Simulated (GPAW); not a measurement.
# KTaO3 (Pm-3m) in GPAW: further runs

Aim: see how the results for KTaO3 move with the level of theory and the settings. Levels: PBEsol+D3, PBEsol+D3(BJ), PBEsol+D3(BJ)+ATM, PBEsol+D4. Tasks: relaxation of cell and atoms.

Everything below comes from runs of GPAW 26.7.0. Logs are shortened: lines on timing, memory, paths and dates and some standing lists are left out, and cuts for length are marked. The log counts tension as positive stress, the text compression.

## 1. Starting point

The structure is cubic, space group Pm-3m (No. 221). Conventional cell: a = 3.988 Å, b = 3.988 Å, c = 3.988 Å, α = 90.00°, β = 90.00°, γ = 90.00°. Ta (site symmetry m-3m) has 6 O at 1.99 Å as nearest neighbours. K (site symmetry m-3m) is surrounded by 12 O at 2.82 Å. Around O (site symmetry 4/mmm) lie 2 Ta at 1.99 Å.

## 2. Relaxation of cell and atoms, PBEsol+D3

File run.py:

```python
from ase import Atoms
from ase.calculators.mixing import SumCalculator
from ase.filters import FrechetCellFilter
from ase.io import write
from ase.optimize import BFGS
from dftd3.ase import DFTD3
from gpaw import GPAW, PW, setup_paths

setup_paths.insert(0, '.')

atoms = Atoms(['Ta', 'K', 'O', 'O', 'O'],
              cell=[[3.9883, 0.0, 0.0],
                    [0.0, 3.9883, 0.0],
                    [0.0, 0.0, 3.9883]],
              scaled_positions=[[0.0, 0.0, 0.0],
                                [0.5, 0.5, 0.5],
                                [0.0, 0.0, 0.5],
                                [0.0, 0.5, 0.0],
                                [0.5, 0.0, 0.0]],
              pbc=True)

calc = GPAW(mode=PW(800),
            xc='PBEsol',
            kpts={'size': (7, 7, 7), 'gamma': True},
            occupations={'name': 'fermi-dirac', 'width': 0.05},
            nbands=36,
            convergence={'density': 1e-05, 'forces': 0.0001},
            maxiter=150,
            txt='gpaw.txt')
atoms.calc = SumCalculator([calc, DFTD3(method='pbesol', damping='d3zero')])
opt = BFGS(FrechetCellFilter(atoms), trajectory='relax.traj', logfile='-')
done = opt.run(fmax=0.02, steps=60)
calc.write('gs.gpw')
write('result.traj', atoms)
print('Converged:', done)
print('Cell:', atoms.cell.cellpar().round(4))
print('Volume:', round(atoms.get_volume(), 4))
print(atoms.get_scaled_positions().round(5))
```

Potentials or basis: PAW data sets generated in the run's folder for this functional, pw.

Launch:

```
$ gpaw-setup -f PBEsol K O Ta
$ OMP_NUM_THREADS=1 python run.py
```

gpaw.txt:

```text
__  _  _
 | _ |_)|_||  |
 |__||  | ||/\| - 26.7.0

Input parameters:
  mode=PW(ecut=800.0),
  convergence={'density': 1e-05, 'forces': 0.0001},
  kpts=MonkhorstPack(size=(7, 7, 7), gamma=True),
  maxiter=150,
  nbands=36,
  occupations=Occupations(name='fermi-dirac', width=0.05),
  xc=XC(name='PBEsol')

Diagonalizing LCAO Hamiltonian
Converting LCAO to pw mode
   .---------.
  /|         |
 * |         |
 | |         |
 | |   K     |
 O .---------.
 |O         /
 Ta---O----*

Atoms  # Å, Bohr magnetons
|   | symbol |        x |        y |        z |    initial magnetic moments |
|---|--------|----------|----------|----------|-----------------------------|
| 0 |     Ta | 0.000000 | 0.000000 | 0.000000 | ( 0.0000,  0.0000,  0.0000) |
| 1 |      K | 1.994150 | 1.994150 | 1.994150 | ( 0.0000,  0.0000,  0.0000) |
| 2 |      O | 0.000000 | 0.000000 | 1.994150 | ( 0.0000,  0.0000,  0.0000) |
| 3 |      O | 0.000000 | 1.994150 | 0.000000 | ( 0.0000,  0.0000,  0.0000) |
| 4 |      O | 1.994150 | 0.000000 | 0.000000 | ( 0.0000,  0.0000,  0.0000) |

Unit cell  # Å
| periodic |        x |        y |        z |  lengths |    angles |
|----------|----------|----------|----------|----------|-----------|
|      yes | 3.988300 | 0.000000 | 0.000000 | 3.988300 | 90.000000 |
|      yes | 0.000000 | 3.988300 | 0.000000 | 3.988300 | 90.000000 |
|      yes | 0.000000 | 0.000000 | 3.988300 | 3.988300 | 90.000000 |

Number of symmetries: 48
Symmetry operations  # r_c * U_cc + t_c -> r_c
|    | kind |            matrix            |
|----|------|------------------------------|
|  0 |  E   |  1, 0, 0,  0, 1, 0,  0, 0, 1 |
|  1 |  σ   |  1, 0, 0,  0, 1, 0,  0, 0,-1 |
|  2 |  σ   |  1, 0, 0,  0, 0, 1,  0, 1, 0 |
|  3 |  C4  |  1, 0, 0,  0, 0, 1,  0,-1, 0 |
|  4 |  C4  |  1, 0, 0,  0, 0,-1,  0, 1, 0 |
|  5 |  σ   |  1, 0, 0,  0, 0,-1,  0,-1, 0 |
|  6 |  σ   |  1, 0, 0,  0,-1, 0,  0, 0, 1 |
|  7 |  C2  |  1, 0, 0,  0,-1, 0,  0, 0,-1 |
|  8 |  σ   |  0, 1, 0,  1, 0, 0,  0, 0, 1 |
[... 261 lines left out ...]
Stress tensor  # eV/Ang^3
|        x |        y |        z |
|----------|----------|----------|
| 0.000468 | 0.000000 | 0.000000 |
| 0.000000 | 0.000468 | 0.000000 |
| 0.000000 | 0.000000 | 0.000468 |

Forces  # eV/Ang
|        x |        y |       z |
|----------|----------|---------|
|  0.00000 | -0.00000 | 0.00000 |  # Ta   0
|  0.00000 |  0.00000 | 0.00000 |  # K    1
|  0.00000 |  0.00000 | 0.00000 |  # O    2
|  0.00000 | -0.00000 | 0.00000 |  # O    3
| -0.00000 |  0.00000 | 0.00000 |  # O    4

Interpolating wave functions to new cell

              K
       O
         O
       Ta   O

Atoms  # Å, Bohr magnetons
|   | symbol |         x |         y |         z |    initial magnetic moments |
|---|--------|-----------|-----------|-----------|-----------------------------|
| 0 |     Ta | -0.000000 | -0.000000 | -0.000000 | ( 0.0000,  0.0000,  0.0000) |
| 1 |      K |  1.993430 |  1.993430 |  1.993430 | ( 0.0000,  0.0000,  0.0000) |
| 2 |      O |  0.000000 |  0.000000 |  1.993430 | ( 0.0000,  0.0000,  0.0000) |
| 3 |      O |  0.000000 |  1.993430 |  0.000000 | ( 0.0000,  0.0000,  0.0000) |
| 4 |      O |  1.993430 |  0.000000 |  0.000000 | ( 0.0000,  0.0000,  0.0000) |

Unit cell  # Å
| periodic |        x |        y |        z |  lengths |    angles |
|----------|----------|----------|----------|----------|-----------|
|      yes | 3.986860 | 0.000000 | 0.000000 | 3.986860 | 90.000000 |
|      yes | 0.000000 | 3.986860 | 0.000000 | 3.986860 | 90.000000 |
|      yes | 0.000000 | 0.000000 | 3.986860 | 3.986860 | 90.000000 |

Number of symmetries: 48
Symmetry operations  # r_c * U_cc + t_c -> r_c
|    | kind |            matrix            |
|----|------|------------------------------|
|  0 |  E   |  1, 0, 0,  0, 1, 0,  0, 0, 1 |
|  1 |  σ   |  1, 0, 0,  0, 1, 0,  0, 0,-1 |
|  2 |  σ   |  1, 0, 0,  0, 0, 1,  0, 1, 0 |
|  3 |  C4  |  1, 0, 0,  0, 0, 1,  0,-1, 0 |
|  4 |  C4  |  1, 0, 0,  0, 0,-1,  0, 1, 0 |
|  5 |  σ   |  1, 0, 0,  0, 0,-1,  0,-1, 0 |
|  6 |  σ   |  1, 0, 0,  0,-1, 0,  0, 0, 1 |
|  7 |  C2  |  1, 0, 0,  0,-1, 0,  0, 0,-1 |
|  8 |  σ   |  0, 1, 0,  1, 0, 0,  0, 0, 1 |
[... 251 lines left out ...]
Gap: 2.149 eV
Transition (v -> c):
  (s=0, k=19, n=19, [0.43, 0.43, 0.43]) -> (s=0, k=0, n=20, [0.00, 0.00, 0.00])
Direct/indirect transitions are different
Direct gap: 2.723 eV
Transition at: (s=0, k=0, n=19, [0.00, 0.00, 0.00])

Stress tensor  # eV/Ang^3
|         x |         y |         z |
|-----------|-----------|-----------|
| -0.000905 |  0.000000 |  0.000000 |
|  0.000000 | -0.000905 |  0.000000 |
|  0.000000 |  0.000000 | -0.000905 |

Forces  # eV/Ang
|        x |        y |        z |
|----------|----------|----------|
|  0.00000 |  0.00000 |  0.00000 |  # Ta   0
| -0.00000 | -0.00000 | -0.00000 |  # K    1
|  0.00000 |  0.00000 | -0.00000 |  # O    2
| -0.00000 | -0.00000 |  0.00000 |  # O    3
| -0.00000 | -0.00000 | -0.00000 |  # O    4

Interpolating wave functions to new cell

              K
       O
         O
       Ta   O

Atoms  # Å, Bohr magnetons
|   | symbol |         x |         y |         z |    initial magnetic moments |
|---|--------|-----------|-----------|-----------|-----------------------------|
| 0 |     Ta | -0.000000 |  0.000000 | -0.000000 | ( 0.0000,  0.0000,  0.0000) |
| 1 |      K |  1.988798 |  1.988798 |  1.988798 | ( 0.0000,  0.0000,  0.0000) |
| 2 |      O |  0.000000 | -0.000000 |  1.988798 | ( 0.0000,  0.0000,  0.0000) |
| 3 |      O |  0.000000 |  1.988798 | -0.000000 | ( 0.0000,  0.0000,  0.0000) |
| 4 |      O |  1.988798 | -0.000000 |  0.000000 | ( 0.0000,  0.0000,  0.0000) |

Unit cell  # Å
| periodic |        x |         y |         z |  lengths |    angles |
|----------|----------|-----------|-----------|----------|-----------|
|      yes | 3.977596 | -0.000000 |  0.000000 | 3.977596 | 90.000000 |
|      yes | 0.000000 |  3.977596 | -0.000000 | 3.977596 | 90.000000 |
|      yes | 0.000000 | -0.000000 |  3.977596 | 3.977596 | 90.000000 |

Number of symmetries: 48
Symmetry operations  # r_c * U_cc + t_c -> r_c
|    | kind |            matrix            |
|----|------|------------------------------|
|  0 |  E   |  1, 0, 0,  0, 1, 0,  0, 0, 1 |
|  1 |  σ   |  1, 0, 0,  0, 1, 0,  0, 0,-1 |
|  2 |  σ   |  1, 0, 0,  0, 0, 1,  0, 1, 0 |
|  3 |  C4  |  1, 0, 0,  0, 0, 1,  0,-1, 0 |
|  4 |  C4  |  1, 0, 0,  0, 0,-1,  0, 1, 0 |
|  5 |  σ   |  1, 0, 0,  0, 0,-1,  0,-1, 0 |
|  6 |  σ   |  1, 0, 0,  0,-1, 0,  0, 0, 1 |
|  7 |  C2  |  1, 0, 0,  0,-1, 0,  0, 0,-1 |
|  8 |  σ   |  0, 1, 0,  1, 0, 0,  0, 0, 1 |
[... 252 lines left out ...]
Gap: 2.164 eV
Transition (v -> c):
  (s=0, k=19, n=19, [0.43, 0.43, 0.43]) -> (s=0, k=0, n=20, [0.00, 0.00, 0.00])
Direct/indirect transitions are different
Direct gap: 2.734 eV
Transition at: (s=0, k=0, n=19, [0.00, 0.00, 0.00])

Stress tensor  # eV/Ang^3
|         x |         y |         z |
|-----------|-----------|-----------|
| -0.009887 | -0.000000 |  0.000000 |
| -0.000000 | -0.009887 | -0.000000 |
|  0.000000 | -0.000000 | -0.009887 |

Forces  # eV/Ang
|        x |        y |        z |
|----------|----------|----------|
| -0.00000 |  0.00000 |  0.00000 |  # Ta   0
|  0.00000 | -0.00000 |  0.00000 |  # K    1
|  0.00000 |  0.00000 |  0.00000 |  # O    2
| -0.00000 |  0.00000 | -0.00000 |  # O    3
|  0.00000 |  0.00000 |  0.00000 |  # O    4

# Writing to gs.gpw (mode='')
```

stdout:

```text
Step          Energy          fmax
BFGS:    0      -42.584020        0.126425
BFGS:    1      -42.584624        0.109433
BFGS:    2      -42.586169        0.000813
Converged: True
Cell: [ 3.9776  3.9776  3.9776 90.     90.     90.    ]
Volume: 62.9306
[[0.  0.  0. ]
 [0.5 0.5 0.5]
 [0.  0.  0.5]
 [0.  0.5 0. ]
 [0.5 0.  0. ]]
```

It took 2.1 min on 1 thread of Arm Neoverse V1, shared host; peak memory 0.27 GiB.

What came out:

```
Free energy                            : -42.5862 eV
Relaxed volume                         : 12.59 Å³/atom
Relaxed cell                           : a = 3.978 Å, b = 3.978 Å, c = 3.978 Å, α = 90.00°, β = 90.00°, γ = 90.00°
Space group after relaxing (to 0.05 Å) : Pm-3m (No. 221)
Energy gained by relaxing              : 0.4 meV/atom
Ionic steps                            : 3
Pressure after relaxing                : 0.0 GPa
Band gap on the k mesh                 : 2.16 eV, indirect (least direct gap 2.73 eV)
Dispersion energy per atom             : -0.153 eV
```

The path:
```tsv
step	energy change (eV)	largest force (eV/Å)	pressure (GPa)	volume (Å³)
1	0.0000	0.0000	-1.60	63.44
2	-0.0006	0.0000	-1.38	63.37
3	-0.0021	0.0000	0.01	62.93
```

Final structure:
```
Ta K O
1.0
     3.97760    0.00000    0.00000
     0.00000    3.97760    0.00000
     0.00000    0.00000    3.97760
Ta K O
1 1 3
Cartesian
  0.0000 0.0000 0.0000
  1.9888 1.9888 1.9888
  0.0000 0.0000 1.9888
  0.0000 1.9888 0.0000
  1.9888 0.0000 0.0000
```

Levels at points of the mesh, in eV from the valence-band top:
| k point | band 16 | band 17 | band 18 | band 19 | band 20 | band 21 | band 22 | band 23 | band 24 | band 25 |
| --- | --- | --- | --- | --- | --- | --- | --- | --- | --- | --- |
| (0.00, 0.00, 0.00) | -1.03 | -1.03 | -0.57 | -0.57 | -0.57 | 2.16 | 2.16 | 2.16 | 6.59 | 6.90 |

Caveat: the real-space grid changes only in steps as the cell moves; spin-orbit coupling is left out, which moves the levels of the heavy elements; an odd mesh through Γ misses points on the zone boundary, where band edges often lie.

(Part 1 of 2 ends here.)
